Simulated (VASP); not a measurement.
# Ni3Ge (Pm-3m) in VASP: notebook

Runs on Ni3Ge. Level: PBE. Tasks: single point, relaxation of cell and atoms.

All numbers are computed with VASP 6.6.1; they aren't measurements. Logs are shortened: lines on timing, memory, paths and dates and some standing lists are left out, and cuts for length are marked.

### 1 Starting point

The structure is cubic, space group Pm-3m (No. 221). Conventional cell: a = 3.530 Å, b = 3.530 Å, c = 3.530 Å, α = 90.00°, β = 90.00°, γ = 90.00°. Ni (site symmetry 4/mmm) is surrounded by 8 Ni at 2.50 Å and 4 Ge at 2.50 Å. Around Ge (site symmetry m-3m) lie 12 Ni at 2.50 Å.

The cell comes from a database or a generator and needn't be the stable form of this composition.

### 2 Single point, PBE

File INCAR:

```
SYSTEM = Ni3Ge
ALGO     = Normal         ! electronic algorithm
EDIFF    = 1E-7           ! SCF threshold, eV
ENCUT    = 520            ! plane-wave cutoff, eV
GGA      = PE             ! functional
ISIF     = 2              ! what is computed and relaxed
ISMEAR   = 0              ! smearing method
LASPH    = .True.         ! aspherical terms in the spheres
LCHARG   = .False.        ! write CHGCAR
LREAL    = .False.        ! projectors in reciprocal space
LWAVE    = .False.        ! write WAVECAR
NBANDS   = 30             ! bands
NELM     = 100            ! most SCF steps
PREC     = Accurate       ! precision mode
SIGMA    = 0.1            ! smearing width, eV
```

File KPOINTS:

```
k-points
0
Gamma
  6 6 6
  0 0 0
```

File POSCAR:

```
Ni3Ge
1.0
    3.5303340000      0.0000000000      0.0000000000
    0.0000000000      3.5303340000      0.0000000000
    0.0000000000      0.0000000000      3.5303340000
Ni Ge
3 1
Direct
    0.5000000000      0.0000000000      0.5000000000
    0.0000000000      0.5000000000      0.5000000000
    0.5000000000      0.5000000000      0.0000000000
    0.0000000000      0.0000000000      0.0000000000
```

Potentials or basis: VASP PAW PBE potentials, release 64 (Ni, Ge_d).

The run is started by

```console
cat potpaw_PBE.64/Ni/POTCAR potpaw_PBE.64/Ge_d/POTCAR > POTCAR
mpirun -np 1 vasp_std > vasp.out
```

OUTCAR:

```text
SYSTEM = Ni3Ge
   EDIFF = 1E-7
   ENCUT = 520
   GGA = PE
   ISIF = 2
   ISMEAR = 0
   LASPH = .True.
   LREAL = .False.
   NELM = 100
   PREC = Accurate

 ion  position               nearest neighbor table
   1  0.500  0.000  0.500-   2 2.50   3 2.50   4 2.50   3 2.50   4 2.50   2 2.50   3 2.50   3 2.50
                             2 2.50   4 2.50   4 2.50   2 2.50
   2  0.000  0.500  0.500-   1 2.50   3 2.50   4 2.50   3 2.50   4 2.50   1 2.50   4 2.50   4 2.50
                             1 2.50   3 2.50   3 2.50   1 2.50
   3  0.500  0.500  0.000-   1 2.50   2 2.50   4 2.50   1 2.50   2 2.50   1 2.50   4 2.50   1 2.50
                             2 2.50   4 2.50   2 2.50   4 2.50
   4  0.000  0.000  0.000-   1 2.50   2 2.50   3 2.50   1 2.50   2 2.50   2 2.50   3 2.50   2 2.50
                             1 2.50   3 2.50   1 2.50   3 2.50

  LATTYP: Found a simple cubic cell.
 ALAT       =     3.5303340000

  Lattice vectors:

 A1 = (   3.5303340000,   0.0000000000,   0.0000000000)
 A2 = (   0.0000000000,   3.5303340000,   0.0000000000)
 A3 = (   0.0000000000,   0.0000000000,   3.5303340000)

Analysis of symmetry for initial positions (statically):
=====================================================================
 Subroutine PRICEL returns:
 Original cell was already a primitive cell.

 Routine SETGRP: Setting up the symmetry group for a
 simple cubic supercell.

 Subroutine GETGRP returns: Found 48 space group operations
 (whereof 48 operations were pure point group operations)
 out of a pool of 48 trial point group operations.

The static configuration has the point symmetry O_h .

Analysis of symmetry for dynamics (positions and initial velocities):
=====================================================================
 Subroutine PRICEL returns:
 Original cell was already a primitive cell.

 Routine SETGRP: Setting up the symmetry group for a
 simple cubic supercell.

 Subroutine GETGRP returns: Found 48 space group operations
 (whereof 48 operations were pure point group operations)
 out of a pool of 48 trial point group operations.

The dynamic configuration has the point symmetry O_h .

 Subroutine INISYM returns: Found 48 space group operations
 (whereof 48 operations are pure point group operations),
 and found     1 'primitive' translations

----------------------------------------------------------------------------------------
[... 91 lines left out ...]
   NELM   =    100;   NELMIN=  2; NELMDL= -5     # of ELM steps
   EDIFF  = 0.1E-06   stopping-criterion for ELM
   LREAL  =      F    real-space projection
   EDIFFG = 0.1E-05   stopping-criterion for IOM
   NSW    =      0    number of steps for IOM
   IBRION =     -1    ionic relax: 0-MD 1-quasi-New 2-CG
   NFREE  =      0    steps in history (QN), initial steepest desc. (CG)
   ISIF   =      2    stress and relaxation
   ISYM   =      2    0-nonsym 1-usesym 2-fastsym
   POTIM  = 0.5000    time-step for ionic-motion
   TEBEG  =    0.0;   TEEND  =   0.0 temperature during run
   PSTRESS=    0.0 pullay stress
   NELECT =      44.0000    total number of electrons
   NUPDOWN=      -1.0000    fix difference up-down
   EMIN   =  10.00;   EMAX   =-10.00  energy-range for DOS
   EFERMI =   0.00;   METHOD = LEGACY
   ISMEAR =     0;   SIGMA  =   0.10  broadening in eV -4-tet -1-fermi 0-gaus
   EFERMI_NEDOS =   21; number of points for ismear=-14 and -15
   IALGO  =     38    algorithm
   IMIX   =      4    mixing-type and parameters
     AMIX     =   0.40;   BMIX     =  1.00
     AMIX_MAG =   1.60;   BMIX_MAG =  1.00
  volume/ion in A,a.u.               =      11.00        74.23
  Fermi-wavevector in a.u.,A,eV,Ry     =   1.637105  3.093680 36.465158  2.680114
  Thomas-Fermi vector in A             =   2.728300
   LORBIT       =      0    0 simple, 1 ext, 2 COOP (PROOUT), +10 PAW based schemes
   GGA     = PE    functional components
   LHFCALC =     F    Hartree Fock is set to
   AEXX    =    0.0000 exact exchange contribution
   IVDW    =     0    specifies the selected vdW correction
   LEPSILON=     F    determine dielectric tensor
   LRPA    =     F    only Hartree local field effects (RPA)
 non-spin polarized calculation
 Gauss-broadening in eV      SIGMA  =   0.10
  energy-cutoff  :      520.00
  volume of cell :       44.00
 maximum number of plane-waves:      1213
 NGX is ok and might be reduce to    28
   NGX = 13   NGY = 13   NGZ = 13

 number of electron      43.9999972 magnetization

 Free energy of the ion-electron system (eV)
  ---------------------------------------------------
  ext. energy  EPLUGINS =         0.00000000
  ---------------------------------------------------
  free energy    TOTEN  =       -22.05271071 eV

  energy without entropy =      -22.04396623  energy(sigma->0) =      -22.04833847

 E-fermi :  10.3841     XC(G=0): -13.4797

 val. band max:       10.3538317621   @ k =   0.5000   0.5000   0.3333
 cond. band min:      10.4042441379   @ k =   0.0000   0.0000   0.0000
 fundamental gap:      0.0504123758
 Fermi energy:        10.3841184635

 k-point     1 :       0.0000    0.0000    0.0000
  band No.  band energies     occupation
      1     -14.3247      2.00000
      2     -14.3247      2.00000
      3     -14.3104      2.00000
      4     -14.3104      2.00000
      5     -14.3104      2.00000
      6      -2.1657      2.00000
[... 649 lines left out ...]
     29      27.7544      0.00000
     30      27.7544      0.00000

------------------------ aborting loop because EDIFF is reached ----------------------------------------

  FORCE on cell =-STRESS in cart. coord.  units (eV):
  Direction    XX          YY          ZZ          XY          YZ          ZX
  --------------------------------------------------------------------------------------
  -------------------------------------------------------------------------------------
  Total        2.3670905      2.3670905      2.3670905      0.0000000     -0.0000000      0.0000000
  in kB       86.1942018     86.1942018     86.1942018      0.0000000     -0.0000000      0.0000000
  external PRESSURE =      86.1942018 kB  Pullay stress =       0.0000000 kB

 VOLUME and BASIS-vectors are now :
 -----------------------------------------------------------------------------
  energy-cutoff  :      520.00
  volume of cell :       44.00
      direct lattice vectors                 reciprocal lattice vectors
     3.530334000  0.000000000  0.000000000     0.283259318  0.000000000  0.000000000
     0.000000000  3.530334000  0.000000000     0.000000000  0.283259318  0.000000000
     0.000000000  0.000000000  3.530334000     0.000000000  0.000000000  0.283259318

 POSITION                                       TOTAL-FORCE (eV/Angst)
 -----------------------------------------------------------------------------------
      1.76517      0.00000      1.76517         0.000000      0.000000      0.000000
      0.00000      1.76517      1.76517         0.000000      0.000000      0.000000
      1.76517      1.76517      0.00000         0.000000      0.000000      0.000000
      0.00000      0.00000      0.00000         0.000000      0.000000      0.000000
 -----------------------------------------------------------------------------------
    total drift:                                0.000000      0.000000      0.000000

  FREE ENERGIE OF THE ION-ELECTRON SYSTEM (eV)
  ---------------------------------------------------
  free  energy   TOTEN  =       -22.0527107065 eV

  energy  without entropy=      -22.0439662306  energy(sigma->0) =      -22.04833847
```

stdout:

```text
POSCAR found type information on POSCAR NiGe
 POSCAR found :  2 types and       4 ions
 scaLAPACK will be used
 LDA part: xc-table for (Slater+PW92), standard interpolation
 POSCAR, INCAR and KPOINTS ok, starting setup
 FFT: planning ... GRIDC
 FFT: planning ... GRID_SOFT
 FFT: planning ... GRID
 WAVECAR not read
 entering main loop
```

Run time: 18 s. Hardware: 1 thread of AMD EPYC 9R14 (Zen 4), shared host; peak memory 0.13 GiB.

What came out:

```yaml
Free_energy: -22.0527 eV
Pressure: 8.6 GPa
Band_gap_on_the_k_mesh: none (metal or under the smearing width)
```

### 3 Single point, PBE

This run uses another cell than the first one, of 11.44 Å³/atom, 1.040 times its volume.

File INCAR:

```
SYSTEM = Ni3Ge
  PREC = Accurate
  ENCUT = 520
  EDIFF = 1E-6
  ISMEAR = 0
  SIGMA = 0.1
  LREAL = .FALSE.
  LASPH = .TRUE.
  NELM = 100
  ALGO = Fast
  ISIF = 2
  LWAVE = .FALSE.
  LCHARG = .FALSE.
  GGA = PE
  NBANDS = 30
```

File KPOINTS:

```
regular mesh
0
G
  6 6 6
  0 0 0
```

File POSCAR:

```
Ni3Ge
1.0
    3.5767474736      0.0000000000      0.0000000000
    0.0000000000      3.5767474736      0.0000000000
    0.0000000000      0.0000000000      3.5767474736
Ni Ge
3 1
Direct
    0.5000000000      0.0000000000      0.5000000000
    0.0000000000      0.5000000000      0.5000000000
    0.5000000000      0.5000000000      0.0000000000
    0.0000000000      0.0000000000      0.0000000000
```

Potentials or basis: VASP PAW PBE potentials, release 64 (Ni, Ge_d).

The run is started by

```console
cat potpaw_PBE.64/Ni/POTCAR potpaw_PBE.64/Ge_d/POTCAR > POTCAR
mpirun -np 1 vasp_std > vasp.out
```

OUTCAR:

```text
SYSTEM = Ni3Ge
   PREC = Accurate
   ENCUT = 520
   EDIFF = 1E-6
   ISMEAR = 0
   LREAL = .FALSE.
   LASPH = .TRUE.
   NELM = 100
   ISIF = 2
   GGA = PE

 ion  position               nearest neighbor table
   1  0.500  0.000  0.500-   2 2.53   3 2.53   4 2.53   3 2.53   4 2.53   2 2.53   3 2.53   3 2.53
                             2 2.53   4 2.53   4 2.53   2 2.53
   2  0.000  0.500  0.500-   1 2.53   3 2.53   4 2.53   3 2.53   4 2.53   1 2.53   4 2.53   4 2.53
                             1 2.53   3 2.53   3 2.53   1 2.53
   3  0.500  0.500  0.000-   1 2.53   2 2.53   4 2.53   1 2.53   2 2.53   1 2.53   4 2.53   1 2.53
                             2 2.53   4 2.53   2 2.53   4 2.53
   4  0.000  0.000  0.000-   1 2.53   2 2.53   3 2.53   1 2.53   2 2.53   2 2.53   3 2.53   2 2.53
[... 860 lines left out ...]
  Total        0.1218226      0.1218226      0.1218226      0.0000000     -0.0000000     -0.0000000
  in kB        4.2655352      4.2655352      4.2655352      0.0000000     -0.0000000     -0.0000000
  external PRESSURE =       4.2655352 kB  Pullay stress =       0.0000000 kB

 VOLUME and BASIS-vectors are now :
 -----------------------------------------------------------------------------
  energy-cutoff  :      520.00
  volume of cell :       45.76
      direct lattice vectors                 reciprocal lattice vectors
     3.576747474  0.000000000  0.000000000     0.279583618  0.000000000  0.000000000
     0.000000000  3.576747474  0.000000000     0.000000000  0.279583618  0.000000000
     0.000000000  0.000000000  3.576747474     0.000000000  0.000000000  0.279583618

 POSITION                                       TOTAL-FORCE (eV/Angst)
 -----------------------------------------------------------------------------------
      1.78837      0.00000      1.78837         0.000000      0.000000      0.000000
      0.00000      1.78837      1.78837         0.000000      0.000000      0.000000
      1.78837      1.78837      0.00000         0.000000      0.000000      0.000000
      0.00000      0.00000      0.00000         0.000000      0.000000      0.000000
 -----------------------------------------------------------------------------------
    total drift:                                0.000000      0.000000      0.000000

  FREE ENERGIE OF THE ION-ELECTRON SYSTEM (eV)
  ---------------------------------------------------
  free  energy   TOTEN  =       -22.1007519806 eV

  energy  without entropy=      -22.0916297205  energy(sigma->0) =      -22.09619085
```

stdout:

```text
POSCAR found type information on POSCAR NiGe
 POSCAR found :  2 types and       4 ions
 scaLAPACK will be used
 LDA part: xc-table for (Slater+PW92), standard interpolation
 POSCAR, INCAR and KPOINTS ok, starting setup
 FFT: planning ... GRIDC
 FFT: planning ... GRID_SOFT
 FFT: planning ... GRID
 WAVECAR not read
 entering main loop
WARNING in EDDRMM: call to ZHEGV failed, returncode =   8  4      7
```

Run time: 21 s. Hardware: 1 thread of AMD EPYC 9R14 (Zen 4), shared host; peak memory 0.13 GiB.

What came out:

```
Free energy            : -22.1008 eV
Pressure               : 0.4 GPa
Band gap on the k mesh : none (metal or under the smearing width)
```

Levels at points of the mesh, in eV from the Fermi level:
```tsv
k point	band 20	band 21	band 22	band 23	band 24	band 25
(0.00, 0.00, 0.00)	-0.57	-0.29	0.02	0.02	0.02	3.63
(0.50, 0.00, 0.00)	-1.09	-0.53	0.02	3.48	3.48	4.39
(0.50, 0.50, 0.00)	-1.05	-0.91	-0.88	0.59	0.59	5.47
(0.50, 0.50, 0.50)	-1.11	-0.41	-0.20	-0.20	-0.20	0.55
```

### 4 Relaxation of cell and atoms, PBE

File INCAR:

```
ALGO = Fast
EDIFF = 1E-6
EDIFFG = -0.04
ENCUT = 600
GGA = PE
IBRION = 2
ISIF = 3
ISMEAR = 0
LASPH = True
LCHARG = False
LREAL = False
LWAVE = False
NELM = 100
NSW = 60
PREC = Accurate
SIGMA = 0.1
```

File KPOINTS:

```
k-points
0
Gamma
  6 6 6
```

File POSCAR:

```
Ni3Ge
1.0
    3.5303340000      0.0000000000      0.0000000000
    0.0000000000      3.5303340000      0.0000000000
    0.0000000000      0.0000000000      3.5303340000
Ni Ge
3 1
Direct
    0.5000000000      0.0000000000      0.5000000000
    0.0000000000      0.5000000000      0.5000000000
    0.5000000000      0.5000000000      0.0000000000
    0.0000000000      0.0000000000      0.0000000000
```

The run is started by

```console
cat potpaw_PBE.64/Ni/POTCAR potpaw_PBE.64/Ge_d/POTCAR > POTCAR
mpirun -np 1 vasp_std > vasp.out
```

Run time: 50 s. Hardware: 1 thread of AMD EPYC 9R14 (Zen 4), shared host; peak memory 0.14 GiB.

The run converged. Its results:

```yaml
Free_energy: -22.0994 eV
Relaxed_volume: 11.47 Å³/atom
Relaxed_cell: a = 3.580 Å, b = 3.580 Å, c = 3.580 Å, α = 90.00°, β = 90.00°, γ = 90.00°
Space_group_after_relaxing_to_0.05_Å: Pm-3m (No. 221)
Energy_gained_by_relaxing: 11.8 meV/atom
Ionic_steps: 3
Pressure_after_relaxing: -0.4 GPa
Band_gap_on_the_k_mesh: none (metal or under the smearing width)
```

Step by step:
| step | energy change (eV) | largest force (eV/Å) | pressure (GPa) | volume (Å³) |
| --- | --- | --- | --- | --- |
| 1 | 0.0000 | 0.0000 | 8.77 | 44.00 |
| 2 | 0.0046 | 0.0000 | -7.91 | 47.95 |
| 3 | -0.0473 | 0.0000 | -0.45 | 45.87 |

Final structure:
```yaml
crystal:
  lattice:
    - [3.57969, 0.00000, 0.00000]
    - [0.00000, 3.57969, 0.00000]
    - [0.00000, 0.00000, 3.57969]
  atoms:
    - { symbol: Ni, position: [0.50000, 0.00000, 0.50000] }
    - { symbol: Ni, position: [0.00000, 0.50000, 0.50000] }
    - { symbol: Ni, position: [0.50000, 0.50000, 0.00000] }
    - { symbol: Ge, position: [0.00000, 0.00000, 0.00000] }
```

Levels at points of the mesh, in eV from the Fermi level:
```tsv
k point	band 20	band 21	band 22	band 23	band 24	band 25
(0.00, 0.00, 0.00)	-0.57	-0.29	0.02	0.02	0.02	3.61
(0.50, 0.00, 0.00)	-1.08	-0.53	0.02	3.47	3.47	4.37
(0.50, 0.50, 0.00)	-1.05	-0.90	-0.88	0.58	0.58	5.46
(0.50, 0.50, 0.50)	-1.11	-0.41	-0.20	-0.20	-0.20	0.55
```

Spin polarisation is off, so any magnetic state and its effect on volume and gap are missing.

### 5 Summary

| task | cell | cutoff (eV) | gap on the mesh (eV) | pressure (GPa) |
| --- | --- | --- | --- | --- |
| single point | Pm-3m, 11.0 Å³/atom | 520 | none | 8.6 |
| single point | Pm-3m, 11.44 Å³/atom | 520 | none | 0.4 |
| relaxation of cell and atoms | relaxed | 600 | none | -0.4 |

Alike in all rows: level PBE; potentials or basis VASP PAW PBE potentials, release 64 (Ni, Ge_d); no spin polarisation; k mesh 6 × 6 × 6; smearing gaussian 0.1 eV.

Absolute energies hang on the potentials; compare differences alone.
